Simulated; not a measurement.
**Sensitivity of the gradients in Li₆PS₅Cl to the input**

Cell: a Materials Project structure (computed, not necessarily an observed phase), atoms as given.

```cif
data_Li6PS5Cl
_symmetry_space_group_name_H-M 'F-43m'
_symmetry_Int_Tables_number 216
_cell_length_a 10.2795
_cell_length_b 10.2795
_cell_length_c 10.2795
_cell_angle_alpha 90.000
_cell_angle_beta 90.000
_cell_angle_gamma 90.000
loop_
_atom_site_label
_atom_site_type_symbol
_atom_site_symmetry_multiplicity
_atom_site_Wyckoff_symbol
_atom_site_fract_x
_atom_site_fract_y
_atom_site_fract_z
Li Li 24 g 0.7500 0.2500 0.9769
P P 4 b 0.5000 0.5000 0.5000
S8 S 16 e 0.6155 0.6155 0.6155
S12 S 4 c 0.7500 0.2500 0.7500
Cl Cl 4 a 0.0000 0.0000 0.0000
```

One atom of each set is listed; the run and its k-mesh use a cell of 13 atoms with edges of 7.27, 7.27, 7.27 Å.

Reference run. All values are calculated (DFT, PBE, plane waves and PAW (field gradients read without the response of the frozen cores, which leaves them typically 4 to 6 % off), scalar-relativistic, 420 eV cutoff, Γ-centred 5×5×5 k-points, Fermi–Dirac smearing 0.02 eV), not measured.

Q: The input is changed as follows: `basis.ecutwfc`: not typed → 400 eV; `accuracy`: not typed → high. What happens to V_zz (10²¹ V/m²) and η?

A: 

| site | V_zz reference | η reference | V_zz changed | η changed |
| --- | --- | --- | --- | --- |
| Li | 0.21 | 0.42 | 0.21 | 0.42 |
| S8 | 19.98 | 0.00 | 19.98 | 0.00 |

All printed values agree. Sites without a gradient aren't listed. SCF iterations: 7 and 9. New warnings: cutoff below recommended. In the changed run the cutoff of 400 eV lies below the one recommended for these PAW files, yet the gradients stay close to the reference.

Run times: of two timed runs behind this (inputs of 13 atoms), the shorter took 7.6 s of wall time and the longer 8.4 s, on one thread of AMD EPYC 9R14 (Zen 4). Launch command: `dft run input.yaml --threads 1 --pin off --max-ram 3072MiB --backend cpu --events-out ev --progress --plain --runs-dir out`. The hosts were shared, so the times are rough. The program was a development build.
